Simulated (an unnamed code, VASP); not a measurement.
# GdO: VASP beside the unnamed code

Contents of INCAR:

```
PREC = Accurate
ENCUT = 520
EDIFF = 1E-7
ISMEAR = -1
SIGMA = 0.05
LREAL = False
LASPH = True
NELM = 150
ALGO = Normal
ISIF = 2
LWAVE = False
LCHARG = False
ISPIN = 2
MAGMOM = 7 0
LORBIT = 11
LMAXMIX = 6
GGA = PE
NBANDS = 23
```

File KPOINTS:

```
regular mesh
0
Gamma
  9 9 9
```

File POSCAR:

```
GdO
1.0
    0.0000000000      2.7529546205      2.7529546205
    2.7529546205      0.0000000000      2.7529546205
    2.7529546205      2.7529546205      0.0000000000
Gd O
1 1
Direct
    0.0000000000      0.0000000000      0.0000000000
    0.7500000000      0.7500000000      0.7500000000
```

File input.yaml:

```yaml
crystal:
  lattice:
    - [0.0, 2.7529546205, 2.7529546205]
    - [2.7529546205, 0.0, 2.7529546205]
    - [2.7529546205, 2.7529546205, 0.0]
  atoms:
    - { symbol: Gd, position: [0.0, 0.0, 0.0], spin: 7.0 }
    - { symbol: O, position: [0.75, 0.75, 0.75] }
hamiltonian:
  xc: pbe
  pseudopotentials: { kind: paw }
magnetization:
  spin_polarized: true
kpoints:
  mp_grid: { grid: [9, 9, 9] }
scf:
  occupations: { method: fermi_dirac, width: 0.05 }
output:
  forces: true
  stress: true
  eigenvalues: true
  write_density: true
  write_potential: true
  elf: true
  volumetric_format: npy
```

Change from the starting cell: volume scaled by 1.06.

Alike in both runs: task single point; functional PBE; k mesh 9 × 9 × 9; occupations fermi-dirac, width 0.05 eV; collinear spin, ferromagnetic start.

```csv
,VASP,unnamed code
version,VASP 6.6.1,unnamed code
potentials or method,"VASP PAW PBE potentials, release 64 (Gd, O)",unnamed-code PAW
plane-wave cutoff (eV),520,420
valence electrons in the cell,24,24
```

The unnamed code gave:

- gap on the k mesh at the Fermi level (eV): none
- pressure (GPa): -5.4
- net moment per atom (μB): 3.76
- size of the moment on the site where the two differ most (μB): 6.84

Q: Which values does VASP return?

A: gap on the k mesh at the Fermi level (eV): none; pressure (GPa): -5.4; net moment per atom (μB): 3.78; size of the moment on the site where the two differ most (μB): 6.86.

Site moments also hang on the region over which each program counts them. A gap of «none» marks a metal or a gap that the smearing closes. The functional is the same, so the differences come from potentials, cutoffs and numerics.

Caveats: spin-orbit coupling is left out, which moves the levels of the heavy elements; a cell with one magnetic atom can't hold antiferromagnetic order, which such compounds often take; without U or exact exchange the f levels are misplaced, which can close gaps and shift moments and volumes. The state reached can hang on the start; a lower one may exist.

Cost of the runs:

|  | VASP | unnamed code |
| --- | --- | --- |
| wall time | not given | 10 s |
| run on | 1 core | 2 threads |
| processor | Intel Xeon Platinum 8488C (Sapphire Rapids) | Intel Xeon at 2.7 GHz |
| launch command | `mpirun -np 1 vasp_std > vasp.out` | `dft run input.yaml --threads 2 --pin off --max-ram 5120MiB --backend cpu --events-out ev --progress --plain --runs-dir out` |

Each run was timed once on a shared host, so it is rough. A time includes anything else that the run computed. The unnamed code was a development build.
